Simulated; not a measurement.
**LaB₆: field gradients at two levels of theory**

Cell: a structure deposited in the COD, ions relaxed with PBE at fixed cell.

```cif
data_LaB6
_symmetry_space_group_name_H-M 'Pm-3m'
_symmetry_Int_Tables_number 221
_cell_length_a 4.1570
_cell_length_b 4.1570
_cell_length_c 4.1570
_cell_angle_alpha 90.000
_cell_angle_beta 90.000
_cell_angle_gamma 90.000
loop_
_atom_site_label
_atom_site_type_symbol
_atom_site_symmetry_multiplicity
_atom_site_Wyckoff_symbol
_atom_site_fract_x
_atom_site_fract_y
_atom_site_fract_z
La La 1 a 0.0000 0.0000 0.0000
B B 6 f 0.1998 0.5000 0.5000
```

One atom of each set is listed.

First run. Level of theory: DFT, PBE, plane waves and PAW, scalar-relativistic, 420 eV cutoff, Γ-centred 8×8×8 k-points, Fermi–Dirac smearing 0.05 eV.

```
site  V_zz (10²¹ V/m²)     η
   B             -1.02  0.00
```

Second run. The same atoms and settings, except that the functional is r2SCAN and the cutoff is 500 eV.

(1) Given the first result, estimate the second.

## Answers

(1) 

```json
{"site": "B", "V_zz": "-1.01", "η": "0.00", "change of V_zz": "+0.01"}
```

No V_zz moves by more than 0.01. Sites without a gradient aren't listed.

With no gap above 0.1 eV, as in a metal, the gradients can converge slowly in k.

Two timed runs behind this (inputs of 7 atoms) took 11 s of wall time each, on one thread of Arm Neoverse V2. Launch command: `dft run input.yaml --threads 1 --pin off --max-ram 3072MiB --backend cpu --events-out ev --progress --plain --runs-dir out`. The hosts were shared, so the times are rough. The program was a development build.
